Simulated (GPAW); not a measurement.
Crystal: P2Ru.

```
Ru P
1.0
     5.11690    0.00000    0.00000
     0.00000    5.89150    0.00000
     0.00000    0.00000    2.87090
Ru P
2 4
Direct
  0.50000 0.50000 0.50000
  0.00000 0.00000 0.00000
  0.33830 0.87270 0.50000
  0.66170 0.12730 0.50000
  0.83830 0.62730 0.00000
  0.16170 0.37270 0.00000
```

Base run:

| Item | Value |
| --- | --- |
| Program | GPAW 26.7.0 |
| Functional | PBEsol |
| Potentials or basis | PAW data sets generated in the run's folder for this functional |
| Cutoff | 600 eV |
| Basis | pw |
| k mesh | 5 × 5 × 9 |
| Occupations | fermi-dirac, width 0.05 eV |
| Spin | no spin polarisation |

Its results: band gap on the k mesh 0.63 eV, indirect (least direct gap 0.98 eV); pressure -1.6 GPa; largest force 0.160 eV/Å.

The run is repeated on the same cell with these changes: cutoff from 600 eV to 450 eV; k mesh from 5 × 5 × 9 to 4 × 4 × 8. What comes out?

Band gap on the k mesh 0.44 eV, indirect (least direct gap 0.94 eV); pressure -2.2 GPa; largest force 0.168 eV/Å.

Caveats: an odd mesh through Γ misses points on the zone boundary, where band edges often lie (some runs); the cutoff is short for stress and forces, so pressures can be off by a GPa or more (some runs).

Run times: of two timed runs behind this (PBEsol single point; inputs of 6 atoms), the shorter took 98 s of wall time and the longer 3.6 min, on one thread of Arm Neoverse V1. The hosts were shared, so the times are rough.
